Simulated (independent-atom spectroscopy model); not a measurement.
**Microprobe k-ratios of FeBO₃**

Material: FeBO₃, density 4.253 g/cm³ (from a cell in the Crystallography Open Database). Simulated microprobe data: single-scattering Monte Carlo (8000 tracks, Dirac elastic cross sections, Joy-Luo stopping), k-ratios against notional pure-element standards, absorption on the way out, no fluorescence or Coster-Kronig feeding. H to Be give no line. Absorption of lines under 1 keV comes from tables that are poor there, so their k-ratios are uncertain by tens of per cent; lines near an edge of the matrix are ill-defined too.

Beam 20 keV at normal incidence, take-off angle 40°.

| line | mass share (%) | k-ratio | k / mass fraction | escaping fraction | mean depth (nm) |
| --- | --- | --- | --- | --- | --- |
| Fe Kα | 48.7 | 0.436 | 0.90 | 0.98 | 560 |
| B Kα | 9.4 | 0.0239 | 0.25 | 0.04 | 780 |
| O Kα | 41.9 | 0.265 | 0.63 | 0.30 | 760 |

Run: 0.79 s of CPU time on 1 thread of Intel(R) Xeon(R) Processor @ 2.60GHz (shared host), peak memory 0.87 GiB. The time includes the standards where they had not yet been cached.
